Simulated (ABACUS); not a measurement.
# BaZn2As2 (I4/mmm) in ABACUS: further runs, part 2 of 2

ABACUS 3.10.1. Earlier steps stand in the parts before.

### Step 3. Single point, PBEsol

File run_abacus.py:

```python
"""ABACUS run from a structure file: ASE reads it, the script writes STRU, KPT and INPUT."""
import re
import subprocess
import spglib
from ase import Atoms
from ase.io import read
from ase.units import Bohr

atoms = read("BaZn2As2.cif")
cell, frac, numbers = spglib.standardize_cell((atoms.cell[:], atoms.get_scaled_positions(), atoms.numbers), to_primitive=True, symprec=1e-4)
atoms = Atoms(numbers=numbers, cell=cell, scaled_positions=frac, pbc=True)  # the primitive cell
atoms = atoms[(-atoms.numbers).argsort(kind="stable")]  # ABACUS lists atoms element by element
pseudo = {'Ba': 'Ba_ONCV_PBE-1.2.upf', 'As': 'As_ONCV_PBE-1.2.upf', 'Zn': 'Zn_ONCV_PBE-1.2.upf'}
orbital = {}
magmoms = None
kmesh = [7, 7, 7]
params = {
    'suffix': 'BaZn2As2',
    'calculation': 'scf',
    'basis_type': 'pw',
    'pseudo_dir': './',
    'symmetry': 1,
    'dft_functional': 'pbesol',
    'ecutwfc': 84,
    'pseudo_rcut': 7,
    'nspin': 1,
    'nbands': 42,
    'ks_solver': 'dav',
    'smearing_method': 'fd',
    'smearing_sigma': 0.00367493,
    'scf_thr': 1e-08,
    'scf_nmax': 100,
    'mixing_type': 'broyden',
    'mixing_beta': 0.7,
    'cal_force': 1,
    'cal_stress': 1,
    'out_chg': 1,
    'kpar': 4,
}

symbols = atoms.get_chemical_symbols()
elements = list(dict.fromkeys(symbols))
lines = ["ATOMIC_SPECIES"] + [f"{e} {atoms.get_masses()[symbols.index(e)]:.4f} {pseudo[e]}" for e in elements]
if orbital:
    lines += ["", "NUMERICAL_ORBITAL"] + [orbital[e] for e in elements]
lines += ["", "LATTICE_CONSTANT", f"{1 / Bohr:.10f}", "", "LATTICE_VECTORS"]
lines += [" ".join(f"{x:.10f}" for x in v) for v in atoms.cell]
lines += ["", "ATOMIC_POSITIONS", "Direct"]
for e in elements:
    lines += ["", e, "0.0", str(symbols.count(e))]
    for i, p in enumerate(atoms.get_scaled_positions(wrap=False)):
        if symbols[i] == e:
            mag = "" if magmoms is None else " mag " + " ".join(str(x) for x in (magmoms[i] if isinstance(magmoms[i], list) else [magmoms[i]]))
            lines.append(" ".join(f"{x:.10f}" for x in p) + " 1 1 1" + mag)
open("STRU", "w").write("\n".join(lines) + "\n")
open("KPT", "w").write("K_POINTS\n0\nGamma\n%d %d %d 0 0 0\n" % tuple(kmesh))
open("INPUT", "w").write("INPUT_PARAMETERS\n" + "".join(f"{k:<20s}{v}\n" for k, v in params.items()))

done = subprocess.run(['mpirun', '-np', '4', 'abacus'])
if done.returncode:
    raise SystemExit(done.returncode)
log = open("OUT.BaZn2As2/running_scf.log").read()
print("final energy (eV):", re.findall(r"FINAL_ETOT_IS (\S+)", log))
```

File BaZn2As2.cif:

```cif
data_BaZn2As2
_cell_length_a 4.10757172
_cell_length_b 4.10757172
_cell_length_c 13.62194668
_cell_angle_alpha 90.00000000
_cell_angle_beta 90.00000000
_cell_angle_gamma 90.00000000
_space_group_name_H-M_alt 'I4/mmm'
_space_group_name_Hall '-I 4 2'
_space_group_IT_number 139
loop_
_space_group_symop_operation_xyz
'x,y,z'
'-x,-y,-z'
'-y,x,z'
'y,-x,-z'
'-x,-y,z'
'x,y,-z'
'y,-x,z'
'-y,x,-z'
'x,-y,-z'
'-x,y,z'
'-y,-x,-z'
'y,x,z'
'-x,y,-z'
'x,-y,z'
'y,x,-z'
'-y,-x,z'
'x+1/2,y+1/2,z+1/2'
'-x+1/2,-y+1/2,-z+1/2'
'-y+1/2,x+1/2,z+1/2'
'y+1/2,-x+1/2,-z+1/2'
'-x+1/2,-y+1/2,z+1/2'
'x+1/2,y+1/2,-z+1/2'
'y+1/2,-x+1/2,z+1/2'
'-y+1/2,x+1/2,-z+1/2'
'x+1/2,-y+1/2,-z+1/2'
'-x+1/2,y+1/2,z+1/2'
'-y+1/2,-x+1/2,-z+1/2'
'y+1/2,x+1/2,z+1/2'
'-x+1/2,y+1/2,-z+1/2'
'x+1/2,-y+1/2,z+1/2'
'y+1/2,x+1/2,-z+1/2'
'-y+1/2,-x+1/2,z+1/2'
loop_
_atom_site_label
_atom_site_type_symbol
_atom_site_symmetry_multiplicity
_atom_site_Wyckoff_symbol
_atom_site_fract_x
_atom_site_fract_y
_atom_site_fract_z
_atom_site_occupancy
Ba1 Ba 2 a 0.0000000000 0.0000000000 0.0000000000 1
As1 As 4 e 0.0000000000 0.0000000000 0.3613891200 1
Zn1 Zn 4 d 0.5000000000 0.0000000000 0.2500000000 1
```

Potentials or basis: SG15 ONCV 1.2 PBE, plane waves.

Run with:

```
$ OMP_NUM_THREADS=1 python run_abacus.py > log
```

running log:

```text
ABACUS v3.10.1

               Atomic-orbital Based Ab-initio Computation at UStc

 ------------------------------------------------------------------------------------

 READING GENERAL INFORMATION
                           global_out_dir = OUT.BaZn2As2/
                           global_in_card = INPUT
                               pseudo_dir = ./
                              orbital_dir =
                                    DSIZE = 4
                                    GSIZE = 1

 READING UNITCELL INFORMATION
                                    ntype = 3
                  lattice constant (Bohr) = 1.88973
              lattice constant (Angstrom) = 1

 READING ATOM TYPE 1
                               atom label = Ba
                      L=0, number of zeta = 1
                      L=1, number of zeta = 1
                      L=2, number of zeta = 1
             number of atom for this type = 1

 READING ATOM TYPE 2
                               atom label = As
                      L=0, number of zeta = 1
                      L=1, number of zeta = 1
                      L=2, number of zeta = 1
             number of atom for this type = 2

 READING ATOM TYPE 3
                               atom label = Zn
                      L=0, number of zeta = 1
                      L=1, number of zeta = 1
                      L=2, number of zeta = 1
             number of atom for this type = 2

                        TOTAL ATOM NUMBER = 5
DIRECT COORDINATES
    atom                   x                   y                   z     mag                  vx                  vy                  vz
taud_Ba1            0.0000000000        0.0000000000        0.0000000000  0.0000        0.0000000000        0.0000000000        0.0000000000
taud_As1            0.3613891200        0.3613891200        0.0000000000  0.0000        0.0000000000        0.0000000000        0.0000000000
taud_As2            0.6386108800        0.6386108800        0.0000000000  0.0000        0.0000000000        0.0000000000        0.0000000000
taud_Zn1            0.2500000000        0.7500000000        0.5000000000  0.0000        0.0000000000        0.0000000000        0.0000000000
taud_Zn2            0.7500000000        0.2500000000        0.5000000000  0.0000        0.0000000000        0.0000000000        0.0000000000

[... 263 lines left out ...]
 Origin diag ethr = 0.01
 New diag ethr = 0.000832495

 Density error is 0.484732632834
                          Error Threshold = 0.000832495348116
----------------------------------------------------------
     Energy           Rydberg                 eV
----------------------------------------------------------
 E_KohnSham     -876.6600353094      -11927.5716890884
 E_Harris       -885.1431210552      -12042.9899918545
 E_Fermi        0.7130299997         9.7012708403
----------------------------------------------------------
[... 75 lines left out ...]
 Density error is 2.70046232766e-09
                          Error Threshold = 6.70469347404e-11
----------------------------------------------------------
     Energy           Rydberg                 eV
----------------------------------------------------------
 E_KohnSham     -876.7919143983      -11929.3659961446
 E_KS(sigma->0) -876.7917935198      -11929.3643515085
 E_Harris       -876.7909293922      -11929.3525944503
 E_band         -90.0970401756       -1225.8331193235
 E_one_elec     -850.1797597765      -11567.2890572311
 E_Hartree      436.1415631357       5934.0103932723
 E_xc           -85.6593922035       -1165.4558211841
 E_Ewald        -377.0940837971      -5130.6282217295
 E_entropy(-TS) -0.0002417570        -0.0032892722
 E_descf        0.0000000000         0.0000000000
 E_exx          0.0000000000         0.0000000000
 E_Fermi        0.7340341834         9.9870474208
----------------------------------------------------------

 charge density convergence is achieved
 final etot is -11929.365996 eV
 EFERMI = 9.9870474208 eV

 STATE ENERGY(eV) AND OCCUPATIONS    NSPIN == 1
 1/10 kpoint (Cartesian) = 0.0000 0.0000 0.0000 (10065 pws)
       1       -116.352     0.00583090
       2       -116.351     0.00583090
       3       -70.3475     0.00583090
       4       -70.3475     0.00583090
       5       -70.3418     0.00583090
       6       -70.3418     0.00583090
[... 254 lines left out ...]
      41        16.1455    3.00800e-55
      42        16.8780    1.30671e-61

[... levels at 4 further k points ...]

------------------------------------------------------------------------------------------
 TOTAL-FORCE (eV/Angstrom)
------------------------------------------------------------------------------------------
                       Ba1         0.0000000000         0.0000000000         0.0000000000
                       As1         0.0000000000         0.0000000000         0.2778049370
                       As2         0.0000000000         0.0000000000        -0.2778049370
                       Zn1         0.0000000000         0.0000000000         0.0000000000
                       Zn2         0.0000000000         0.0000000000         0.0000000000
------------------------------------------------------------------------------------------

----------------------------------------------------------------
 TOTAL-STRESS (KBAR)
----------------------------------------------------------------
        -8.4494174302        -0.0000000000        -0.0000000000
        -0.0000000000        -8.4494174302         0.0000000000
         0.0000000000         0.0000000000       -12.9755816863
----------------------------------------------------------------
 TOTAL-PRESSURE: -9.958139 KBAR

 --------------------------------------------
 !FINAL_ETOT_IS -11929.3659961446301168 eV
 --------------------------------------------
```

INPUT:

```text
INPUT_PARAMETERS
suffix              BaZn2As2
calculation         scf
basis_type          pw
pseudo_dir          ./
symmetry            1
dft_functional      pbesol
ecutwfc             84
pseudo_rcut         7
nspin               1
nbands              42
ks_solver           dav
smearing_method     fd
smearing_sigma      0.00367493
scf_thr             1e-08
scf_nmax            100
mixing_type         broyden
mixing_beta         0.7
cal_force           1
cal_stress          1
out_chg             1
kpar                4
```

Run time: 3.2 min. Hardware: 4 MPI ranks of AMD EPYC 9R45 (Zen 5), shared host; peak memory 1.3 GiB.

What came out:

```yaml
Free_energy: -11929.3660 eV
Pressure: -1.0 GPa
Largest_force: 0.278 eV/Å
Band_gap_on_the_k_mesh: none (metal or under the smearing width)
```

Forces in eV/Å, atoms in the order of the input:
```
Ba   0.000  0.000  0.000
As   0.000  0.000  0.278
As   0.000  0.000 -0.278
Zn   0.000  0.000  0.000
Zn   0.000  0.000  0.000
```

Stress tensor (GPa, compression positive):
```
-0.84  0.00  0.00
 0.00 -0.84  0.00
 0.00  0.00 -1.30
```

Caveat: the potentials were made for another functional, which shifts forces and pressure. Spin-orbit coupling is left out, which matters for the levels of Ba.

### Step 4. How close it comes

Step 3. The gap isn't set beside the measured one, since this odd mesh misses points on the zone boundary.
